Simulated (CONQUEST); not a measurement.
# GaN (F-43m) in CONQUEST: notebook

One crystal, GaN, is run at these levels: PBE; tasks: single point.

Program: CONQUEST 1.3. These are calculated values, not measurements. Logs are shortened: lines on timing, memory, paths and dates and some standing lists are left out, and cuts for length are marked.

**Experimental background.**

From a printed reference work, textbook, for a bulk crystal of GaN at 0 K: band gap 3.299 eV (direct).

The results are compared with them further down.

### Step 1. The structure

Symmetry: F-43m, No. 216, cubic system. The conventional cell has a = 4.507 Å, b = 4.507 Å, c = 4.507 Å, α = 90.00°, β = 90.00°, γ = 90.00°. Around Ga (site symmetry -43m) lie 4 N at 1.95 Å. N (site symmetry -43m) has 4 Ga at 1.95 Å as nearest neighbours.

The cell is a database's computed one.

### Step 2. Single point, PBE (atoms moved at random, drawn with an rms of 0.05 Å)

The input, Conquest_input:

```
IO.Title GaN
IO.Coordinates coords.dat
IO.FractionalAtomicCoords T
IO.Iprint 2
IO.Iprint_init 1
General.NumberOfSpecies 2
General.PseudopotentialType hamann
AtomMove.TypeOfRun static
AtomMove.FullStress T
Grid.GridCutoff 150
DM.SolutionMethod diagon
Diag.MPMesh T
Diag.GammaCentred T
Diag.MPMeshX 8
Diag.MPMeshY 8
Diag.MPMeshZ 6
Diag.kT 0.00183747
minE.SCTolerance 1e-6
SC.MaxIters 100
IO.AtomChargeOutput T
%block ChemicalSpeciesLabel
1 69.720 Ga
2 14.010 N
%endblock
```

The input, coords.dat:

```
    6.0224269986     0.0000000000     0.0000000000
    0.0000000000     6.0224269986     0.0000000000
    0.0000000000     0.0000000000     8.5169979397
4
  0.4970600000   0.5040560000   0.5023700000 1 T T T
  0.9970600000   0.0040560000   0.0023700000 1 T T T
  0.0019720000   0.4971520000   0.7453490000 2 T T T
  0.5019720000   0.9971520000   0.2453490000 2 T T T
```

Potentials or basis: PseudoDojo NC PBE, SZ, grid cutoff 150 Ha.

Started as:

```
$ OMP_NUM_THREADS=1 Conquest
```

Standard output:

```text
Simulation cell dimensions:     6.0224 a0 x     6.0224 a0 x     8.5170 a0

      Atomic coordinates (a0)
         Atom         X         Y         Z  Species
            1    2.9935    3.0356    4.2787        1
            2    6.0047    0.0244    0.0202        1
            3    0.0119    2.9941    6.3481        2
            4    3.0231    6.0053    2.0896        2

         Monkhorst-Pack mesh:   8 x   8 x   6 gamma-centred
        This calculation includes non-local pseudopotentials,
         with a maximum core radius of      8.05697590

    Job title: GaN
    Job to be run: static calculation

[... 5 lines left out ...]
      Using Fermi-Dirac smearing

    Integration grid size:     36 x   36 x   48

    Integration grid spacing:  0.167 a0 x 0.167 a0 x 0.177 a0

    Number of species:  2
    --------------------------------------------------------
    |   #  mass (au)  Charge (e)  SF Rad (a0)  NSF  Label  |
    --------------------------------------------------------
    |   1     69.720      13.000        8.340    9  Ga     |
    |   2     14.010       5.000        5.678    4  N      |
    --------------------------------------------------------
          SCF tolerance:                 0.00000100
          SCF iterations:               100

    The functional used will be GGA PBE96

           radial cut-off to be used is taken to be max PAO cut-off radius for this species:    8.056976

           greatest ang. mom. for making density from PAOs:  2

           radial cut-off to be used is taken to be max PAO cut-off radius for this species:    5.483972

           greatest ang. mom. for making density from PAOs:  1
    Minimum blocs/proc is      972. Maximum blocs/proc is      972
    set_atom_dens: In set_atomic_density, electrons :      36.000000000000
 matrix_size & matrix_size_padH =           26          26

    Screened ion int: energy:    -137.431604844870 Ha

    new_SC_potl: Starting.  Tolerance:  0.10000E-05

    PulayMixSC: Starting Pulay mixing, A_up =  0.500 A_dn =  0.500
    PulayMixSC: Spin non-polarised calculation.
          Harris-Foulkes Energy            :      -173.790236888436596 Ha
          (TS=0 as O(N) or entropic contribution is negligible)
          DFT Total Energy                 :      -173.412765654289160 Ha
          Total number of electrons        :        35.999999999999865
    PulayMixSC: Pulay iteration     1 residual:              0.78962E-02
          Harris-Foulkes Energy            :      -173.657663344957882 Ha
          (TS=0 as O(N) or entropic contribution is negligible)
          DFT Total Energy                 :      -173.619562053564209 Ha
          Total number of electrons        :        35.999994594233144
    PulayMixSC: Pulay iteration     2 residual:              0.30728E-02
          Harris-Foulkes Energy            :      -173.643506250038484 Ha
          (TS=0 as O(N) or entropic contribution is negligible)
          DFT Total Energy                 :      -173.643410801646070 Ha
          Total number of electrons        :        35.999989316240040
    PulayMixSC: Pulay iteration     3 residual:              0.60744E-03
          Harris-Foulkes Energy            :      -173.643432475988448 Ha
          (TS=0 as O(N) or entropic contribution is negligible)
          DFT Total Energy                 :      -173.643402632410158 Ha
          Total number of electrons        :        35.999981957773876
    PulayMixSC: Pulay iteration     4 residual:              0.69404E-04
          Harris-Foulkes Energy            :      -173.643420750125017 Ha
          (TS=0 as O(N) or entropic contribution is negligible)
          DFT Total Energy                 :      -173.643420666902699 Ha
          Total number of electrons        :        35.999982280204449
    PulayMixSC: Pulay iteration     5 residual:              0.46016E-05
          Harris-Foulkes Energy            :      -173.643420699920057 Ha
          (TS=0 as O(N) or entropic contribution is negligible)
          DFT Total Energy                 :      -173.643420699550205 Ha
          Total number of electrons        :        35.999982227543427
    PulayMixSC: Pulay iteration     6 residual:              0.32971E-06
    PulayMixSC: Reached SCF tolerance of  0.32971E-06 after      6 iterations
      | Number of electrons      =        35.999982
      |* band energy as 2Tr[K.H] =       -22.031140804433804 Ha
      |  screened ion-ion energy =      -137.431604844870066 Ha
      |  Ha correction           =        -0.004018382735134 Ha
      |  XC correction           =       -14.176645541495684 Ha
      |* Harris-Foulkes energy   =      -173.643420699920057 Ha
      |* DFT total energy        =      -173.643420699550205 Ha
      |  estimated accuracy      =        -0.000000000369852 Ha

    force: Forces on atoms (Ha/a0)
    force:  Atom   X              Y              Z
    force:     1   0.0055287480  -0.0059369882  -0.0096993498
    force:     2   0.0055287480  -0.0059369882  -0.0096993498
    force:     3  -0.0053263368   0.0055546328   0.0096735074
    force:     4  -0.0053263368   0.0055546328   0.0096735074

    force: Maximum force :        0.00969935(Ha/a0) on atom         2 in z direction
    force: Force Residual:        0.01250386 Ha/a0
    force: Total stress:        -18.64363612    -0.06486356     1.48771915 GPa
                            -0.06486356   -12.80399188     1.78194483
                             1.48771915     1.78194483   -15.88259150
    force: Average pressure:     15.77673983 GPa

    force: Finished force
    get_E_and_F: Change in energy during last step of electronic optimisation:  0.50205E-07

    BIBLIOGRAPHY: Please consider citing the following references in the conquest.bib file

    CONQUEST:         Bowler2002pt, Miyazaki2004, Nakata2020
    Basis:            Bowler2019
    DM:               Bowler:2006xr
    Pseudopotentials: Hamann2013, Bowler2019
    XC functional:    Perdew1996
```

Wall time 27 s (1 thread of Intel Xeon Platinum 8488C (Sapphire Rapids), shared host); peak memory 0.4 GiB.

Results:

```yaml
Free_energy: -4725.0782 eV
Pressure: 15.8 GPa
Largest_force: 0.650 eV/Å
Band_gap_on_the_k_mesh: 1.75 eV
Mulliken_charges: Ga +0.88; N -0.88 e
```

Forces in eV/Å, atoms in the order of the input:
```
Ga   0.284 -0.305 -0.499
Ga   0.284 -0.305 -0.499
N   -0.274  0.286  0.497
N   -0.274  0.286  0.497
```

Levels at points of the mesh, in eV from the valence-band top:
| k point | band 14 | band 15 | band 16 | band 17 | band 18 | band 19 | band 20 | band 21 | band 22 | band 23 |
| --- | --- | --- | --- | --- | --- | --- | --- | --- | --- | --- |
| (0.00, 0.00, 0.00) | -3.23 | -3.13 | -0.22 | -0.12 | 0.00 | 1.75 | 4.76 | 9.00 | 10.57 | 10.76 |
| (0.00, 0.00, 0.50) | -3.72 | -1.90 | -1.90 | -1.77 | -1.77 | 4.99 | 4.99 | 9.51 | 9.51 | 12.55 |
| (0.00, 0.50, 0.00) | -5.68 | -3.69 | -3.69 | -1.42 | -1.42 | 6.74 | 6.74 | 9.06 | 9.06 | 11.45 |
| (0.00, 0.50, 0.50) | -7.39 | -1.40 | -1.33 | -1.19 | -1.11 | 4.91 | 4.97 | 9.94 | 10.06 | 11.64 |
| (0.50, 0.00, 0.00) | -5.88 | -3.73 | -3.73 | -1.24 | -1.24 | 6.76 | 6.76 | 9.23 | 9.23 | 11.98 |
| (0.50, 0.00, 0.50) | -7.54 | -1.40 | -1.35 | -1.16 | -1.12 | 4.98 | 5.03 | 10.08 | 10.18 | 11.66 |
| (0.50, 0.50, 0.00) | -6.62 | -3.23 | -3.19 | -3.16 | -3.14 | 4.76 | 4.76 | 8.98 | 8.99 | 14.30 |
| (0.50, 0.50, 0.50) | -6.20 | -4.22 | -4.22 | -4.10 | -4.10 | 7.29 | 7.29 | 9.20 | 9.20 | 11.84 |

Caveat: the atomic basis is small; Mulliken charges move with the basis; the box holds several primitive cells, so bands are folded and the points are those of the box's own zone; the basis of atomic orbitals isn't converged, which shifts pressures, moduli and gaps.

### Step 3. Single point, PBE (atoms moved at random, drawn with an rms of 0.05 Å)

Edit Conquest_input of step 2 so:

```diff
@@ -10,10 +10,7 @@
 Grid.GridCutoff 150
-DM.SolutionMethod diagon
-Diag.MPMesh T
-Diag.GammaCentred T
-Diag.MPMeshX 8
-Diag.MPMeshY 8
-Diag.MPMeshZ 6
-Diag.kT 0.00183747
-minE.SCTolerance 1e-6
+DM.SolutionMethod ordern
+DM.L_range 10
+DM.LVariations 60
+minE.LTolerance 1e-6
+minE.SCTolerance 1e-5
 SC.MaxIters 100
```

coords.dat is that of step 2.

Potentials or basis: PseudoDojo NC PBE, SZ, linear scaling with L range 10 bohr, grid cutoff 150 Ha.

Started as:

```
$ OMP_NUM_THREADS=1 Conquest
```

Wall time 6.9 min (1 thread of Intel Xeon Platinum 8488C (Sapphire Rapids), shared host); peak memory 0.4 GiB.

The run converged, but some of its settings lie outside the range that counts as converged, so its numbers aren't taken as properties of the crystal.

What came out:

| Quantity | Value |
| --- | --- |
| Free energy | -4724.1670 eV |
| Pressure | 24.7 GPa |
| Largest force | 0.723 eV/Å |
| Mulliken charges | Ga +0.90; N -0.90 e |

Caveat: the atomic basis is small; Mulliken charges move with the basis; the density matrix is cut off at a finite range, which raises the energy and shifts forces and pressure; the basis of atomic orbitals isn't converged, which shifts pressures, moduli and gaps.

### Step 4. Single point, PBE

Edit Conquest_input of step 3 so:

```diff
@@ -10,7 +10,10 @@
 Grid.GridCutoff 150
-DM.SolutionMethod ordern
-DM.L_range 10
-DM.LVariations 60
-minE.LTolerance 1e-6
-minE.SCTolerance 1e-5
+DM.SolutionMethod diagon
+Diag.MPMesh T
+Diag.GammaCentred T
+Diag.MPMeshX 8
+Diag.MPMeshY 8
+Diag.MPMeshZ 6
+Diag.kT 0.00183747
+minE.SCTolerance 1e-6
 SC.MaxIters 100
```

The input, coords.dat:

```
    6.0224269986     0.0000000000     0.0000000000
    0.0000000000     6.0224269986     0.0000000000
    0.0000000000     0.0000000000     8.5169979397
4
  0.0000000000   0.0000000000   0.0000000000 1 T T T
  0.5000000000   0.5000000000   0.5000000000 1 T T T
  0.0000000000   0.5000000000   0.7500000000 2 T T T
  0.5000000000   0.0000000000   0.2500000000 2 T T T
```

Potentials or basis: PseudoDojo NC PBE, DZP, grid cutoff 150 Ha.

Started as:

```
$ OMP_NUM_THREADS=1 Conquest
```

It took 4.4 min on 1 thread of Intel Xeon Platinum 8259CL at 2.50GHz (Skylake/Cascade Lake), shared host; peak memory 0.87 GiB.

Results (log left out):

```
Free energy            : -4727.0680 eV
Pressure               : 8.7 GPa
Band gap on the k mesh : 1.84 eV
Mulliken charges       : Ga +1.02; N -1.02 e
```

Caveat: Mulliken charges move with the basis; the basis of atomic orbitals isn't converged, which shifts pressures, moduli and gaps; the run breaks the cell's symmetry a little.

(Part 1 of 2 ends here.)
